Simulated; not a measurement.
Bulk crystal (AlGaP2) after relaxation:

Space group P-4m2 (No. 115). a = 3.859 Å, b = 3.859 Å, c = 5.452 Å, α = 90.00°, β = 90.00°, γ = 90.00°
| atom | site | symmetry | x | y | z |
| --- | --- | --- | --- | --- | --- |
| Al | 1c | -4m2 | 0.5000 | 0.5000 | 0.5000 |
| Ga | 1a | -4m2 | 0.0000 | 0.0000 | 0.0000 |
| P | 2g | 2mm. | 0.0000 | 0.5000 | 0.2497 |

Miller indices refer to the conventional cell of P-4m2 (No. 115), a = 3.859 Å, b = 3.859 Å, c = 5.452 Å, α = 90.00°, β = 90.00°, γ = 90.00°. The bulk's gap is 1.46 eV.

The (100) slab of 7 planes, 11.6 Å thick with 15 Å of vacuum as cut; outer planes AlP (top) and AlP (bottom).

Theory: DFT PBEsol, scalar-relativistic, plane waves, PAW. Plane waves to 420 eV, a k mesh through Γ of 7×5×1 on the computed 14-atom cell and Gaussian smearing (0.05 eV); no spin polarisation. The cell repeats along c with a dipole correction in the vacuum.

The slab isn't stoichiometric (Al4Ga3P7), so its surface energy depends on the chemical potentials and isn't given.

With the atoms at the bulk's places:

For the slab as cut, the gap of the slab on the mesh is 0.94 eV, the bulk valence band top under the vacuum level is 4.91 eV and the bulk conduction band bottom under the vacuum level is 3.45 eV.

(1) What changes when all atoms relax within this surface cell and its symmetry?

An odd mesh misses points on the zone edge, so a gap read on it can be too wide.

Answers

(1) The energy falls by 0.500 J/m² a face, and the largest move is 0.54 Å.

For the relaxed slab, the gap of the slab on the mesh is 1.08 eV, the bulk valence band top under the vacuum level is 5.40 eV and the bulk conduction band bottom under the vacuum level is 3.94 eV.

```csv
plane (bottom to top),atoms,"spacing to next, bulk (Å)",relaxed (Å),change (%),rumpling (Å)
1,AlP,1.930,1.779,-7.8,0.633
2,GaP,1.930,1.963,+1.7,0.085
3,AlP,1.930,1.932,+0.1,0.033
4,GaP,1.930,1.932,+0.1,0.000
5,AlP,1.930,1.963,+1.7,0.033
6,GaP,1.930,1.779,-7.8,0.084
7,AlP,,,,0.632
```

Timing: 6 of the runs behind this took 0.42 s to 6.2 min of wall time each (median 26 s), on 1 to 4 threads of Arm Neoverse V2 or Intel Xeon at 2.7 GHz (where recorded). Of these: PBEsol cell relaxation (4 atoms), 46 s on one thread; PBEsol single point (14 atoms), 59 s on one thread; PBEsol relaxation (14 atoms), 6.2 min on one thread. Launch command of the longest: `dft run input.yaml --threads 1 --pin off --max-ram 2560MiB --backend cpu --events-out ev --progress --plain --runs-dir out`. This isn't a like-for-like benchmark. Some hosts were shared with other jobs. The program was a development build.
